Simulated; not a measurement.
# NbSb₂: computed properties

Theory: DFT r2SCAN, scalar-relativistic, plane waves, PAW.

Settings: cutoff 500 eV, Γ-centred mesh 10×10×6 on the computed 6-atom cell, Gaussian smearing of 0.10 eV; no spin polarisation.

The structure is relaxed at this level of theory with its symmetry kept. Whether it is the stable form of this composition wasn't checked.

```
Nb Sb
1.0
     5.14146   -1.83861   -0.00598
     5.14146    1.83861   -0.00598
    -4.20165    0.00000    7.27455
Nb Sb
2 4
Direct
  0.84816 0.84816 0.30929
  0.15184 0.15184 0.69071
  0.14891 0.14891 0.03564
  0.85109 0.85109 0.96436
  0.59549 0.59549 0.39077
  0.40451 0.40451 0.60923
```

Problem. Formation energy from the elements' standard states (uncorrected)?

Solution. -0.319 eV/atom.

Problem. Density of states at the Fermi level?

Solution. 0.57 states/eV per cell.

Problem. Löwdin character within 0.5 eV of the Fermi level?

Solution. Nb 4d 70 %, Sb 5p 25 %.

Problem. Bader charges (e)?

Solution. Nb (2 in the cell) 0.94, Sb (2 in the cell) -0.33, Sb (2 in the cell) -0.61.

Spin-orbit coupling is left out, which matters for the bands of heavy elements.

Cost: 1 run of about 8.5 core-minutes, on Intel Xeon Platinum 8259CL (Skylake/Cascade Lake) (shared hosts).